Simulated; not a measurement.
## MgSe: the gap against volume

MgSe, P6_3mc, a = 4.256 Å, c = 6.865 Å. This isn't the usual stable structure of the compound. The program: PBE, PAW, 420 eV, Γ-centred 6×6×4 mesh on 4 atoms, Gaussian smearing 0.02 eV; no spin polarisation. Shape and atoms are relaxed at each volume; x = ln(V/V0) with V0 = 26.918 Å³/atom. The gap is read at the mesh points alone.

| x | gap y (eV) |
| --- | --- |
| -0.1278 | 3.098 |
| -0.0943 | 2.943 |
| -0.0619 | 2.831 |
| -0.0305 | 2.692 |
| 0.0000 | 2.560 |
| 0.0296 | 2.436 |
| 0.0583 | 2.318 |
| 0.0953 | ? |

Problem. Fit a straight line to the other rows, give the volume deformation potential of the gap and its pressure coefficient, and predict the missing gap. B0 = 44.9 GPa.

Solution. Means x = -0.03237, y = 2.6969; Σ(Δx)² = 0.02693, ΣΔxΔy = -0.1124; the slope is their ratio. y = 2.5617 − 4.1758 x. The slope is the deformation potential a = dE_g/d ln V = -4.18 eV, and dE_g/dP = −a/B0 = 93.0 meV/GPa. At x = 0.0953 the fit asked for gives 2.164 eV. The run gave 2.170 eV, so the fit is 0.006 eV too low, within the rms miss on the fitted rows (0.006 eV).

Spin-orbit coupling is left out; it would lift a valence top of Se p states by 0.1 to 0.15 eV. Semilocal functionals give gaps under the measured ones; changes of the gap mostly carry over better.

Wall time of the runs with 4 atoms in the input, where recorded: PBE fixed-volume relaxation (7 runs), 16 to 25 s each; PBE cell relaxation, 31 s. They ran on one thread of Intel Xeon Platinum 8259CL (Skylake/Cascade Lake). This isn't a like-for-like benchmark. The hosts were shared, and the program was a development build.
